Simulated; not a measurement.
Runs of the program on CuNiAu. It takes space group P3m1 (No. 156, trigonal). Conventional cell: a = 2.746 Å, b = 2.746 Å, c = 6.341 Å, α = 90.00°, β = 90.00°, γ = 120.00°. Around Au (site symmetry 3m) lie 3 Ni at 2.71 Å and 3 Cu at 2.74 Å and 6 Au at 2.75 Å. Around Cu (site symmetry 3m) lie 3 Ni at 2.48 Å and 3 Au at 2.74 Å and 6 Cu at 2.75 Å. Around Ni (site symmetry 3m) lie 3 Cu at 2.48 Å and 3 Au at 2.71 Å and 6 Ni at 2.75 Å. The cell comes from a database or a generator and needn't be the stable form of this composition.

| task | level | cutoff (eV) | basis error allowed | pressure (GPa) | moment (μB) | V0 of scaled cells (Å³/atom) | B0 (GPa) | largest force (eV/Å) |
| --- | --- | --- | --- | --- | --- | --- | --- | --- |
| band structure | LDA | 292 | 0.002 eV/atom | -12.6 | 0.00 | - | - | 0.05 |
| band structure | r2SCAN | 292 | 0.002 eV/atom | (c) | 0.64 | - | - | 0.05 |
| band structure | PBE | 292 | 0.002 eV/atom | 1.1 | 0.00 | - | - | (b) |
| band structure | PBEsol | 292 | 0.002 eV/atom | -7.2 | 0.00 | - | - | 0.04 |
| single point | PBEsol | 315 | 0.001 eV/atom | -7.2 | 0.00 | - | - | 0.04 |
| equation of state | PBEsol | - | 0.001 eV/atom | - | - | 13.21 | (a) | - |
| equation of state | r2SCAN | - | 0.002 eV/atom | - | - | 13.54 | 161 | - |

Alike in all rows: potentials or basis all-electron LAPW, scalar-relativistic; spin collinear, ferromagnetic start; cell as given; k mesh 11 × 11 × 4; smearing fermi-dirac 0.05 eV.

Task: Fill in the values left out.

Result: (a) 184; (b) 0.03; (c) -2.9.

Caveats: the cell was scaled at fixed shape and fractional positions, which overstates the stiffness of a crystal with free parameters, most of all of layers and chains (some runs).

Not every run made on this cell is shown here.

Wall-clock times with 3 atoms in the input: LDA band structure, 20 s; PBEsol band structure, 21 s; PBE band structure, 21 s; r2SCAN band structure, 36 s; PBEsol single point, 86 s; PBEsol equation of state, 9.4 min; r2SCAN equation of state, 13 min. They ran on 4 threads of AMD EPYC 9R45 (Zen 5) or Arm Neoverse V1. The times give a sense of scale, and aren't a controlled comparison. The hosts were shared, and the program was a development build.
